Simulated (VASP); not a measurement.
# GaBO3 (R-3c) in VASP: further runs, part 2 of 2

VASP 6.6.1. The steps go on from the part before.

### Step 4. Dielectric tensor, LDA

INCAR

```
SYSTEM = GaBO3
  PREC = Accurate
  ENCUT = 650
  EDIFF = 1E-8
  ISMEAR = 0
  SIGMA = 0.01
  LREAL = .False.
  LASPH = .True.
  NELM = 100
  ALGO = Normal
  ISIF = 2
  LWAVE = .False.
  LCHARG = .False.
  GGA = CA
  LEPSILON = .True.
```

KPOINTS

```
regular mesh
0
Gamma
  3 3 3
  0 0 0
```

POSCAR

```
GaBO3
1.0
    2.2829500000      1.3180617970      4.7254666667
   -2.2829500000      1.3180617970      4.7254666667
    0.0000000000     -2.6361235941      4.7254666667
Ga O B
2 6 2
Direct
    0.5000000000      0.5000000000      0.5000000000
    0.0000000000      0.0000000000      0.0000000000
    0.7500000000      0.0520100000      0.4479900000
    0.0520100000      0.4479900000      0.7500000000
    0.4479900000      0.7500000000      0.0520100000
    0.2500000000      0.9479900000      0.5520100000
    0.9479900000      0.5520100000      0.2500000000
    0.5520100000      0.2500000000      0.9479900000
    0.7500000000      0.7500000000      0.7500000000
    0.2500000000      0.2500000000      0.2500000000
```

Potentials or basis: VASP PAW LDA potentials, release 64 (Ga_d, O, B).

On the command line:

```console
> cat potpaw_LDA.64/Ga_d/POTCAR potpaw_LDA.64/O/POTCAR potpaw_LDA.64/B/POTCAR > POTCAR
> mpirun -np 1 vasp_std > vasp.out
```

OUTCAR:

```text
SYSTEM = GaBO3
   PREC = Accurate
   ENCUT = 650
   EDIFF = 1E-8
   ISMEAR = 0
   LREAL = .False.
   LASPH = .True.
   NELM = 100
   ISIF = 2
   GGA = CA
   LEPSILON = .True.

 Found      6 irreducible k-points:

 Following reciprocal coordinates:
            Coordinates               Weight
  0.000000  0.000000  0.000000      1.000000
  0.333333  0.000000 -0.000000      6.000000
  0.333333  0.333333 -0.000000      6.000000
 -0.333333  0.333333  0.000000      6.000000
  0.333333  0.333333  0.333333      2.000000
 -0.333333  0.333333  0.333333      6.000000
   k-points           NKPTS =      6   k-points in BZ     NKDIM =      6   number of bands    NBANDS=     40
   number of dos      NEDOS =    301   number of ions     NIONS =     10
   total plane-waves  NPLWV = 110592
   dimension x,y,z NGX =    48 NGY =   48 NGZ =   48
   dimension x,y,z NGXF=    96 NGYF=   96 NGZF=   96
   ions per type =               2   6   2
   NGX,Y,Z   is equivalent  to a cutoff of  14.75, 14.75, 14.75 a.u.
   NGXF,Y,Z  is equivalent  to a cutoff of  29.49, 29.49, 29.49 a.u.
 SYSTEM =  GaBO3
   PREC   = accura    normal or accurate (medium, high low for compatibility)
   ISTART =      0    job   : 0-new  1-cont  2-samecut
   ICHARG =      2    charge: 1-file 2-atom 10-const
   ISPIN  =      1    spin polarized calculation?
   LNONCOLLINEAR =      F non collinear calculations
   LSORBIT =      F    spin-orbit coupling
   LASPH  =      T    aspherical Exc in radial PAW
   ENCUT  =  650.0 eV  47.77 Ry    6.91 a.u.  11.25 11.25 11.25*2*pi/ulx,y,z
   NELM   =    100;   NELMIN=  2; NELMDL= -5     # of ELM steps
   EDIFF  = 0.1E-07   stopping-criterion for ELM
   LREAL  =      F    real-space projection
   EDIFFG = 0.1E-06   stopping-criterion for IOM
   NSW    =      0    number of steps for IOM
   IBRION =     -1    ionic relax: 0-MD 1-quasi-New 2-CG
   NFREE  =      0    steps in history (QN), initial steepest desc. (CG)
   ISIF   =      2    stress and relaxation
   ISYM   =      2    0-nonsym 1-usesym 2-fastsym
   POTIM  = 0.5000    time-step for ionic-motion
   TEBEG  =    0.0;   TEEND  =   0.0 temperature during run
   PSTRESS=    0.0 pullay stress
   NELECT =      68.0000    total number of electrons
   NUPDOWN=      -1.0000    fix difference up-down
   EMIN   =  10.00;   EMAX   =-10.00  energy-range for DOS
   EFERMI =   0.00;   METHOD = LEGACY
   ISMEAR =     0;   SIGMA  =   0.01  broadening in eV -4-tet -1-fermi 0-gaus
[... 350 lines left out ...]

--------------------------------------- Ionic step        3  -------------------------------------------

 Free energy of the ion-electron system (eV)
  ---------------------------------------------------
  ---------------------------------------------------
  free energy    TOTEN  =        -0.60214023 eV

  energy without entropy =       -0.60214023

------------------------ aborting loop because EDIFF is reached ----------------------------------------

 PIEZOELECTRIC TENSOR FIELD DIRECTION 3  (e Angst)
 -----------------------------------------------------------------------------
     0.00001  0.00000  0.00000           ( -0.00002  0.00000  0.00000)
     0.00000  0.00001  0.00000           (  0.00000 -0.00002  0.00000)
     0.00000  0.00000  0.00001           (  0.00000  0.00000 -0.00004)

 PIEZOELECTRIC TENSOR FIELD DIRECTION 3  (C/m^2)
 -----------------------------------------------------------------------------
     0.00000  0.00000  0.00000
     0.00000  0.00000  0.00000
     0.00000  0.00000  0.00000

 MACROSCOPIC STATIC DIELECTRIC TENSOR (including local field effects in DFT)
 ------------------------------------------------------
           3.853627    -0.000000     0.000000
           0.000000     3.853627    -0.000000
          -0.000000    -0.000000     3.425931
 ------------------------------------------------------

 PIEZOELECTRIC TENSOR (including local field effects)  for field in x, y, z        (e  Angst)
          XX          YY          ZZ          XY          YZ          ZX
  --------------------------------------------------------------------------------
  x     0.00000     0.00000     0.00000     0.00000     0.00000     0.00000
  y     0.00000     0.00000     0.00000     0.00000     0.00000     0.00000
  z     0.00000     0.00000     0.00000     0.00000     0.00000     0.00000

 PIEZOELECTRIC TENSOR (including local field effects)  for field in x, y, z        (C/m^2)
          XX          YY          ZZ          XY          YZ          ZX
  --------------------------------------------------------------------------------
  x     0.00000     0.00000     0.00000     0.00000     0.00000     0.00000
  y     0.00000     0.00000     0.00000     0.00000     0.00000     0.00000
  z     0.00000     0.00000     0.00000     0.00000     0.00000     0.00000

 BORN EFFECTIVE CHARGES (including local field effects) (in |e|, cummulative output)
 ---------------------------------------------------------------------------------
 ion    1
    1     3.44616     0.13009    -0.00000
    2    -0.13009     3.44616    -0.00000
    3     0.00000    -0.00000     3.40478
 ion    2
    1     3.44616    -0.13009     0.00000
    2     0.13009     3.44616    -0.00000
    3     0.00000    -0.00000     3.40478
 ion    3
    1    -1.87658     0.39359     0.34652
    2     0.39359    -2.33106     0.20007
    3     0.25312     0.14614    -1.49157
 ion    4
    1    -2.55830     0.00000    -0.00000
    2     0.00000    -1.64934    -0.40013
    3     0.00000    -0.29227    -1.49157
 ion    5
[... 8 lines left out ...]
    1    -2.55830    -0.00000     0.00000
    2    -0.00000    -1.64934    -0.40013
    3     0.00000    -0.29227    -1.49157
 ion    8
    1    -1.87658    -0.39359    -0.34652
    2    -0.39359    -2.33106     0.20007
    3    -0.25312     0.14614    -1.49157
 ion    9
    1     2.86531     0.00000     0.00000
    2     0.00000     2.86531    -0.00000
    3     0.00000    -0.00000     1.06993
 ion   10
    1     2.86531     0.00000     0.00000
    2     0.00000     2.86531    -0.00000
    3     0.00000    -0.00000     1.06993
```

OSZICAR:

```text
[... 13 lines left out ...]
RMM:   4    -0.599895473834E+00   -0.12610E-01   -0.22853E-02   899   0.728E-01    0.807E-02
RMM:   5    -0.601202164241E+00   -0.13067E-02   -0.10681E-03   889   0.178E-01    0.152E-02
RMM:   6    -0.602106075092E+00   -0.90391E-03   -0.10616E-04   951   0.531E-02    0.591E-03
RMM:   7    -0.602105507156E+00    0.56794E-06   -0.10571E-05   954   0.153E-02    0.910E-04
RMM:   8    -0.602136404515E+00   -0.30897E-04   -0.23608E-06   960   0.505E-03    0.340E-04
RMM:   9    -0.602141502380E+00   -0.50979E-05   -0.14562E-06   998   0.220E-03    0.150E-04
RMM:  10    -0.602140456284E+00    0.10461E-05   -0.13250E-06   992   0.133E-03    0.249E-05
RMM:  11    -0.602140377028E+00    0.79256E-07   -0.13364E-06   935   0.106E-03    0.121E-05
RMM:  12    -0.602140231695E+00    0.14533E-06   -0.13106E-06   764   0.979E-04    0.500E-06
```

stdout:

```text
POSCAR found type information on POSCAR GaO B
 POSCAR found :  3 types and      10 ions
 scaLAPACK will be used
 LDA part: xc-table for (Slater(with rela. corr.)+CA(PZ))
 , standard interpolation
 POSCAR, INCAR and KPOINTS ok, starting setup
 FFT: planning ... GRIDC
 FFT: planning ... GRID_SOFT
 FFT: planning ... GRID
 WAVECAR not read
 entering main loop
 Linear response reoptimize wavefunctions to high precision
 Linear response G [H, r] |phi>, progress :
  Direction:   1
 Linear response G [H, r] |phi>, progress :
  Direction:   2
 Linear response G [H, r] |phi>, progress :
  Direction:   3
 Linear response to external field (no local field effect), progress :
  Direction:   1
 dielectric tensor                  component  1 :     3.953    -0.131     0.003
 Linear response to external field (no local field effect), progress :
  Direction:   2
 dielectric tensor                  component  2 :    -0.131     4.018    -0.070
 Linear response to external field (no local field effect), progress :
  Direction:   3
 dielectric tensor                  component  3 :     0.003    -0.070     3.584
 Linear response to external field, progress :
  Direction:   1
 dielectric tensor                  component  1 :     3.854    -0.061    -0.041
 Linear response to external field, progress :
  Direction:   2
 dielectric tensor                  component  2 :    -0.061     3.854     0.000
 Linear response to external field, progress :
  Direction:   3
 dielectric tensor                  component  3 :     0.003    -0.069     3.426
 Born effective charges drift removed
```

It took 4.1 min on 1 thread of Intel Xeon 6975P-C (Granite Rapids), shared host; peak memory 0.38 GiB.

These settings aren't checked as converged: the numbers below hold their error.

What came out:

- Band gap on the k mesh: 4.31 eV, direct
- Electronic dielectric tensor (diagonal): 3.85, 3.85, 3.43
- Born charges (mean of the diagonal): Ga +3.43; O -1.90; B +2.27 e

Caveat: the k mesh is coarse (spacing up to 0.55 Å⁻¹), so the values aren't converged; an odd mesh through Γ misses points on the zone boundary, where band edges often lie.
